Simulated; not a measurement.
Sr₂CaTeO₆ (P2_1/c) from a database structure at its r2SCAN geometry, run at 4 levels of theory. Non-magnetic throughout; all numbers are computed.

The PBE+SOC input:
```yaml
crystal:
  lattice:
    - [5.7950394203, 0.0, 0.0005400967]
    - [0.0, 5.8571721726, 0.0]
    - [-5.7637383177, 0.0, 8.2173712224]
  atoms:
    - { symbol: Sr, position: [0.7420045069, 0.5361143315, 0.2501502809] }
    - { symbol: Sr, position: [0.2579954931, 0.0361143315, 0.2498497191] }
    - { symbol: Sr, position: [0.7420045069, 0.9638856685, 0.7501502809] }
    - { symbol: Sr, position: [0.2579954931, 0.4638856685, 0.7498497191] }
    - { symbol: Ca, position: [0.0, 0.0, 0.5] }
    - { symbol: Ca, position: [0.0, 0.5, 0.0] }
    - { symbol: Te, position: [0.5, 0.0, 0.0] }
    - { symbol: Te, position: [0.5, 0.5, 0.5] }
    - { symbol: O, position: [0.8041938863, 0.5226230406, 0.7277342836] }
    - { symbol: O, position: [0.1958061137, 0.0226230406, 0.7722657164] }
    - { symbol: O, position: [0.1958061137, 0.4773769594, 0.2722657164] }
    - { symbol: O, position: [0.8041938863, 0.9773769594, 0.2277342836] }
    - { symbol: O, position: [0.6449157462, 0.7657435504, 0.4565267224] }
    - { symbol: O, position: [0.3550842538, 0.2657435504, 0.0434732776] }
    - { symbol: O, position: [0.3550842538, 0.2342564496, 0.5434732776] }
    - { symbol: O, position: [0.6449157462, 0.7342564496, 0.9565267224] }
    - { symbol: O, position: [0.7270025109, 0.1927752793, 0.9621612145] }
    - { symbol: O, position: [0.2729974891, 0.6927752793, 0.5378387855] }
    - { symbol: O, position: [0.2729974891, 0.8072247207, 0.0378387855] }
    - { symbol: O, position: [0.7270025109, 0.3072247207, 0.4621612145] }
kpoints:
  mp_grid: { grid: [6, 4, 4] }
  band_path:
    path:
      - [0.0, 0.0, 0.0]
      - [0.0, 0.5, 0.0]
      - [0.0, 0.5, 0.5]
      - [0.0, 0.0, 0.5]
      - [-0.5, 0.0, 0.5]
      - [-0.5, 0.5, 0.5]
      - [-0.5, 0.5, 0.0]
      - [-0.5, 0.0, 0.0]
    npoints: 1
hamiltonian:
  xc: pbe
scf:
  occupations: { method: fixed }
  n_extra_bands: 18
magnetization:
  noncollinear: true
  spin_orbit: true
output:
  forces: true
  stress: true
  eigenvalues: true
```

Main results, then, where recorded, the levels near the gap in eV from the Fermi energy (columns number the bands from 0), one row a point of the path (Γ, Z, D, B, A, E, C₂, Y₂):
```
Crystal: 20 atoms, lattice volume = 278.937 Å³
Symmetry: 4 space group operations + 4 with time reversal
Magnetic group: BNS 14.76 (UNI 83)
```
```
Basis set: ecut = 420 eV, 5455 PW (Γ)
k-points: 42 of 96
SCF converged after 12 iterations
Free energy (F): -38605.039234 eV
Fermi energy:    8.302468 eV
--- Forces (eV/Å), atoms counted from 1 ---
  atom   1  Sr      0.00385    -0.01123      0.00030
  atom   2  Sr    -0.00385    -0.01123    -0.00030
  atom   3  Sr      0.00385      0.01123      0.00030
  atom   4  Sr    -0.00385      0.01123    -0.00030
  atom   5  Ca      0.00000      0.00000      0.00000
  atom   6  Ca      0.00000      0.00000      0.00000
  atom   7  Te      0.00000      0.00000      0.00000
  atom   8  Te      0.00000      0.00000      0.00000
  atom   9  O       0.14326      0.04327      0.46128
  atom  10  O     -0.14326      0.04327    -0.46128
  atom  11  O     -0.14326    -0.04327    -0.46128
  atom  12  O       0.14326    -0.04327      0.46128
  atom  13  O       0.25277      0.39185    -0.10648
  atom  14  O     -0.25277      0.39185      0.10648
  atom  15  O     -0.25277    -0.39185      0.10648
  atom  16  O       0.25277    -0.39185    -0.10648
  atom  17  O       0.38830      0.26574    -0.09598
  atom  18  O     -0.38830      0.26574      0.09598
  atom  19  O     -0.38830    -0.26574      0.09598
  atom  20  O       0.38830    -0.26574    -0.09598
--- Stress (GPa, compression-positive) ---
        4.371042       0.000000      -0.010825
        0.000000       4.415453       0.000000
       -0.010825       0.000000       4.451694
  P = ⅓ Tr σ = 4.4127 GPa (44.127 kbar)
```

The PBE+SOC gap is indirect, 3.67 eV (Y₂ to Γ), below the direct gap of 3.73 eV at Γ.

Problem. In the first input these blocks are replaced (the band path and keys that only write files left aside):
```yaml
hamiltonian:
  xc: r2scan
scf:
  occupations: { method: fixed }
  n_extra_bands: 9
```
(magnetization left out)
What comes out?

Solution.
```
Basis set: ecut = 500 eV, 7049 PW (Γ)
k-points: 42 of 96
SCF converged after 8 iterations
Free energy (F): -38697.622335 eV
Fermi energy:    7.909079 eV
--- Forces (eV/Å), atoms counted from 1 ---
  atom   1  Sr    -0.00031      0.00034      0.00007
  atom   2  Sr      0.00031      0.00034    -0.00007
  atom   3  Sr    -0.00031    -0.00034      0.00007
  atom   4  Sr      0.00031    -0.00034    -0.00007
  atom   5  Ca      0.00000      0.00000      0.00000
  atom   6  Ca      0.00000      0.00000      0.00000
  atom   7  Te      0.00000      0.00000      0.00000
  atom   8  Te      0.00000      0.00000      0.00000
  atom   9  O     -0.00011    -0.00015      0.00014
  atom  10  O       0.00011    -0.00015    -0.00014
  atom  11  O       0.00011      0.00015    -0.00014
  atom  12  O     -0.00011      0.00015      0.00014
  atom  13  O       0.00097      0.00089    -0.00010
  atom  14  O     -0.00097      0.00089      0.00010
  atom  15  O     -0.00097    -0.00089      0.00010
  atom  16  O       0.00097    -0.00089    -0.00010
  atom  17  O     -0.00053    -0.00073    -0.00010
  atom  18  O       0.00053    -0.00073      0.00010
  atom  19  O       0.00053      0.00073      0.00010
  atom  20  O     -0.00053      0.00073    -0.00010
--- Stress (GPa, compression-positive) ---
        0.011250       0.000000      -0.001236
        0.000000       0.018114       0.000000
       -0.001235       0.000000       0.012714
  P = ⅓ Tr σ = 0.0140 GPa (0.140 kbar)
```
```tsv
band_79	band_80	band_81	band_82	band_83	band_84
-0.204	-0.110	-0.053	4.330	4.684	6.974
-0.331	-0.041	-0.041	5.267	5.267	7.237
-0.263	-0.017	-0.017	5.546	5.546	7.020
-0.235	-0.076	-0.076	4.856	4.856	7.104
-0.182	-0.104	-0.104	5.172	5.172	7.055
-0.576	-0.009	-0.009	4.758	4.758	7.542
-0.248	-0.100	-0.100	5.018	5.018	7.374
-0.114	-0.079	0.000	5.437	5.477	6.745
```
With r2SCAN the valence top lies at Y₂ and the conduction bottom at Γ, 4.33 eV higher; the smallest vertical gap, at Γ, is 4.38 eV. The mean stress is close to zero (0.01 GPa).

Problem. Another run on the same cell gave
```
Basis set: ecut = 420 eV, 5455 PW (Γ)
k-points: 18 of 32
hybrid outer 1: dexx = +8.337e-2 eV, tail = 3.14e-4 eV
hybrid outer 2: dexx = +4.127e-6 eV, tail = 6.03e-8 eV, Δε = 2.51e-3 eV, ΔF = 1.85e-2 eV/Å
hybrid outer 3: dexx = +2.379e-9 eV, tail = 1.95e-9 eV, Δε = 5.17e-5 eV, ΔF = 1.18e-4 eV/Å
hybrid SCF converged: 3 outer / 16 inner (+2 warm-up)
Free energy (F): -38615.686599 eV
Fermi energy:    7.105716 eV
--- Forces (eV/Å), atoms counted from 1 ---
  atom   1  Sr    -0.00277      0.00747    -0.00145
  atom   2  Sr      0.00277      0.00747      0.00145
  atom   3  Sr    -0.00277    -0.00747    -0.00145
  atom   4  Sr      0.00277    -0.00747      0.00145
  atom   5  Ca      0.00000      0.00000      0.00000
  atom   6  Ca      0.00000      0.00000      0.00000
  atom   7  Te      0.00000      0.00000      0.00000
  atom   8  Te      0.00000      0.00000      0.00000
  atom   9  O     -0.01215      0.01823    -0.26062
  atom  10  O       0.01215      0.01823      0.26062
  atom  11  O       0.01215    -0.01823      0.26062
  atom  12  O     -0.01215    -0.01823    -0.26062
  atom  13  O     -0.17176    -0.19221      0.01327
  atom  14  O       0.17176    -0.19221    -0.01327
  atom  15  O       0.17176      0.19221    -0.01327
  atom  16  O     -0.17176      0.19221      0.01327
  atom  17  O     -0.19341    -0.18363      0.00438
  atom  18  O       0.19341    -0.18363    -0.00438
  atom  19  O       0.19341      0.18363    -0.00438
  atom  20  O     -0.19341      0.18363      0.00438
--- Stress (GPa, compression-positive) ---
       -0.867088       0.000000       0.013881
        0.000000      -0.743569       0.000000
        0.013881       0.000000      -0.760768
  P = ⅓ Tr σ = -0.7905 GPa (-7.905 kbar)
```
```tsv
band_79	band_80	band_81	band_82	band_83	band_84
-0.218	-0.120	-0.087	5.387	5.862	8.124
-0.347	-0.060	-0.060	6.460	6.460	8.443
-0.277	-0.037	-0.037	6.757	6.757	8.187
-0.252	-0.094	-0.094	5.996	5.996	8.219
-0.206	-0.111	-0.111	6.356	6.356	8.251
-0.602	-0.018	-0.018	5.944	5.944	8.801
-0.265	-0.118	-0.118	6.217	6.217	8.584
-0.130	-0.087	0.000	6.636	6.683	7.895
```
Which level of theory and mesh gave it?

Solution. It is HSE06, judged by the exchange loop and the size of the gap (a near hybrid could fit too), on 4×4×2; the blocks that differ from the first input, but for the band path:
```yaml
kpoints:
  mp_grid: { grid: [4, 4, 2] }
hamiltonian:
  xc: hse06
scf:
  occupations: { method: fixed }
  n_extra_bands: 9
```
(magnetization left out)
With HSE06 the valence top lies at Y₂ and the conduction bottom at Γ, 5.39 eV higher; the smallest vertical gap, at Γ, is 5.47 eV. The mean pressure at these positions is -0.8 GPa, compression counted positive. (The program warns that its thresholds are loose for a hybrid's stress.)

Problem. In the first input these blocks are replaced (the band path and keys that only write files left aside):
```yaml
kpoints:
  mp_grid: { grid: [4, 4, 2] }
hamiltonian:
  xc: pbe0
scf:
  occupations: { method: fixed }
  n_extra_bands: 9
```
(magnetization left out)
What comes out?

Solution.
```
Basis set: ecut = 420 eV, 5455 PW (Γ)
k-points: 18 of 32
Exchange kernel: α = 0.2500, full range, Wigner–Seitz truncation, v(0) = 14746.4705 eV·Å³, q-mesh 4×4×2
hybrid outer 1: dexx = +1.072e-1 eV, tail = 3.77e-4 eV
hybrid outer 2: dexx = +9.577e-6 eV, tail = 1.21e-7 eV, Δε = 2.70e-3 eV, ΔF = 1.93e-2 eV/Å
hybrid outer 3: dexx = +3.214e-9 eV, tail = 2.25e-9 eV, Δε = 4.28e-5 eV, ΔF = 1.55e-4 eV/Å
hybrid SCF converged: 3 outer / 17 inner (+2 warm-up)
Free energy (F): -38614.848362 eV
Fermi energy:    6.704178 eV
--- Forces (eV/Å), atoms counted from 1 ---
  atom   1  Sr    -0.00291      0.00725    -0.00188
  atom   2  Sr      0.00291      0.00725      0.00188
  atom   3  Sr    -0.00291    -0.00725    -0.00188
  atom   4  Sr      0.00291    -0.00725      0.00188
  atom   5  Ca      0.00000      0.00000      0.00000
  atom   6  Ca      0.00000      0.00000      0.00000
  atom   7  Te      0.00000      0.00000      0.00000
  atom   8  Te      0.00000      0.00000      0.00000
  atom   9  O     -0.01416      0.01779    -0.25730
  atom  10  O       0.01416      0.01779      0.25730
  atom  11  O       0.01416    -0.01779      0.25730
  atom  12  O     -0.01416    -0.01779    -0.25730
  atom  13  O     -0.16835    -0.18999      0.01419
  atom  14  O       0.16835    -0.18999    -0.01419
  atom  15  O       0.16835      0.18999    -0.01419
  atom  16  O     -0.16835      0.18999      0.01419
  atom  17  O     -0.19133    -0.18016      0.00535
  atom  18  O       0.19133    -0.18016    -0.00535
  atom  19  O       0.19133      0.18016    -0.00535
  atom  20  O     -0.19133      0.18016      0.00535
--- Stress (GPa, compression-positive) ---
       -0.946529       0.000000       0.011258
        0.000000      -0.829574       0.000000
        0.011257       0.000000      -0.853580
  P = ⅓ Tr σ = -0.8766 GPa (-8.766 kbar)
```
```tsv
band_79	band_80	band_81	band_82	band_83	band_84
-0.221	-0.122	-0.091	6.133	6.633	8.888
-0.351	-0.062	-0.062	7.237	7.237	9.213
-0.278	-0.038	-0.038	7.539	7.539	8.953
-0.255	-0.097	-0.097	6.762	6.762	8.980
-0.210	-0.112	-0.112	7.132	7.132	9.020
-0.610	-0.021	-0.021	6.717	6.717	9.572
-0.269	-0.121	-0.121	6.994	6.994	9.355
-0.130	-0.088	0.000	7.416	7.464	8.660
```
The PBE0 gap is indirect, 6.13 eV (Y₂ to Γ), below the direct gap of 6.22 eV at Γ. With the atoms held, the mean pressure is -0.9 GPa (compression positive). The stress of a hybrid is loosely converged here.

Small level splittings and stresses of the hybrids carry the error of their coarser meshes.

Totals of different functionals, or with and without spin-orbit coupling, can't be compared.

Only the levels marked +SOC include spin-orbit coupling.

The meshes of the hybrids are coarse, so their gaps aren't converged to the digits shown.

Cost: 7 timed runs behind this (inputs of 20 atoms) needed 12 s to 2.9 min of wall time each (median 34 s), on one NVIDIA H100 GPU, with 2 threads of AMD EPYC 7R13 (Zen 3). For example: PBE relaxation, 12 s; r2SCAN single point, 16 s; r2SCAN relaxation, 28 s; PBE band structure, 34 s; HSE06 single point, 2.6 min; PBE0 single point, 2.9 min. The times give a sense of scale, and aren't a controlled comparison. The hosts were shared, and the program was a development build.
